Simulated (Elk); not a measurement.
BiSb: Kohn–Sham core eigenvalues

```xyz
2
Lattice="2.2263 1.2854 3.9751 -2.2263 1.2854 3.9751 0.0000 -2.5707 3.9751" Properties=species:S:1:pos:R:3 pbc="T T T"
Sb    0.0000    0.0000    9.1591
Bi    0.0000    0.0000    2.7663
```

Atom numbers follow the list: Sb1, Bi2.

Structure from Materials Project entry mp-1227290 (possibly hypothetical), not relaxed further.

Computed with DFT, PBE, all-electron APW+lo, Dirac cores, scalar-relativistic bands (Elk 11.2.3 with local patches).

The runs use a Γ-centred 9×9×9 k mesh, Fermi–Dirac smearing of 0.0816 eV, R·Kmax = 8 on the mean sphere radius, lmax = 10, no spin polarisation; no run of a second program bears this one out, and levels, gaps and moments can depend on Elk's basis and start.

Levels are Kohn–Sham eigenvalues in eV below the valence-band top. Cores are solved by the Dirac equation on point nuclei, without Breit or QED terms; the bands are scalar-relativistic. These are initial-state values: measured binding energies are usually larger (except deep s levels of the heaviest atoms), while splittings and shifts carry over better.

Bi2 (sphere radius 2.72 bohr, 80.98 e inside): 1s 90518.8, 2s 16245.3, 2p1/2 15605.6, 2p3/2 13285.3, 3s 3917.7, 3p1/2 3629.2, 3p3/2 3109.6, 3d3/2 2638.1, 3d5/2 2528.0, 4s 895.92, 4p1/2 770.55, 4p3/2 642.52, 4d3/2 438.96, 4d5/2 415.07, 4f5/2 150.94, 4f7/2 145.45, 5s 153.09, 5p1/2 109.67, 5p3/2 85.03

Problem. List the core levels of Sb1.

Solution. 1s 30280.6, 2s 4602.4, 2p1/2 4305.3, 2p3/2 4053.5, 3s 898.59, 3p1/2 777.17, 3p3/2 730.70, 3d3/2 516.40, 3d5/2 506.75, 4s 144.01, 4p1/2 102.96, 4p3/2 94.37.

Problem. What are the spin–orbit splittings of the core shells of Bi2?

Solution. 2p 2320.3 eV, 3p 519.6 eV, 3d 110.1 eV, 4p 128.0 eV, 4d 23.9 eV, 4f 5.5 eV, 5p 24.6 eV.

The Elk run behind this (2 atoms in its input) needed 3.1 min of wall time on one thread (processor not recorded).
